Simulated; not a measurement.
# Ga2AsP: an axial (c/a) deformation path

One table from this session's results is given with a row withheld; the runs are named, their logs left out.

Method: DFT r2SCAN, scalar-relativistic, plane waves, PAW.

## The starting structure

The structure is trigonal, space group R3m (No. 160). The conventional cell has a = 3.930 Å, b = 3.930 Å, c = 19.252 Å, α = 90.00°, β = 90.00°, γ = 120.00°. Around Ga (site symmetry 3m) lie 3 P at 2.39 Å and 1 As at 2.45 Å. Around Ga (site symmetry 3m) lie 1 P at 2.36 Å and 3 As at 2.42 Å. P (site symmetry 3m) is surrounded by 4 Ga at 2.36 to 2.39 Å. As (site symmetry 3m) is surrounded by 4 Ga at 2.42 to 2.45 Å.

Coordinates:

```
Ga P As
1.0
     1.96511    1.13456    6.41726
    -1.96511    1.13456    6.41726
     0.00000   -2.26911    6.41726
Ga P As
2 1 1
Cartesian
  0.0000 0.0000 19.2047
  0.0000 0.0000 9.6739
  0.0000 0.0000 12.0328
  0.0000 0.0000 2.4052
```

It goes back to an entry of the Materials Project, which need not be the stable form.

The cell is taken as given, not relaxed at this level.

Set-up of the first run:

At fixed volume and fractional coordinates, lengths along (0.000, 0.000, 1.000) are scaled against those across it; ρ is that ratio over its starting value.

Contents of input.yaml:

```yaml
crystal:
  lattice:
    - [2.0745015624, 1.1977140354, 5.7583215899]
    - [-2.0745015624, 1.1977140354, 5.7583215899]
    - [0.0, -2.3954280709, 5.7583215899]
  atoms:
    - { symbol: Ga, position: [0.9975557, 0.9975557, 0.9975557] }
    - { symbol: Ga, position: [0.50249104, 0.50249104, 0.50249104] }
    - { symbol: P, position: [0.62501978, 0.62501978, 0.62501978] }
    - { symbol: As, position: [0.12493347, 0.12493347, 0.12493347] }
basis:
  ecutwfc: 500
kpoints:
  mp_grid: { grid: [12, 12, 12] }
hamiltonian:
  xc: r2scan
scf:
  occupations: { method: gaussian, width: 0.05 }
output:
  forces: true
  stress: true
  eigenvalues: true
```

Launch:

```bash
$ dft run input.yaml --threads 1 --pin off --max-ram 2560MiB --backend cpu --events-out ev --progress --plain --runs-dir out
```

Steps of the session up to this table: Point ρ = 0.850; At ρ = 1.200; Point ρ = 0.920; ρ = 1.100; Point ρ = 0.960; Point ρ = 1.050.

One of the session's tables, all rows but one given; the rest of the session is left out.

Collected from the runs (energy zero: the undisturbed cell):

```
    ρ  ΔE (meV/atom)  pressure (GPa)  gap on the mesh (eV)
0.850          235.6             4.0                  0.48
0.920           58.2             1.0                  0.92
0.960           13.6             0.3                  1.24
1.000            0.0             0.0                  1.46
1.050           17.2             0.3                  1.30
1.100              ?               ?                     ?
1.200          218.1             3.9                  0.00
```

**Question.** Estimate the row for ρ = 1.100.

Worked estimate for «ΔE (meV/atom)». A straight line through the neighbours (1.050, 17.2) and (1.200, 218.1) gives 17.2 + (218.1 − 17.2) × (1.100 − 1.050) / (1.200 − 1.050) = 84.2; a parabola fitted to 3 rows on both sides gives 59.3.

As computed: ΔE (meV/atom): 63.7; pressure (GPa): 1.1; gap on the mesh (eV): 0.97. In «ΔE (meV/atom)» the line misses by +20.5 and the parabola by -4.4.

Where the gap reads zero, the mesh chosen for the insulator is on the coarse side.

Time and hardware: 6 of the runs behind this (r2SCAN single point; inputs of 4 atoms) took 39 to 52 s of wall time each (median 42 s), on one thread of Intel Xeon 6975P-C (Granite Rapids). The hosts were shared, so the times are rough. The program was a development build.
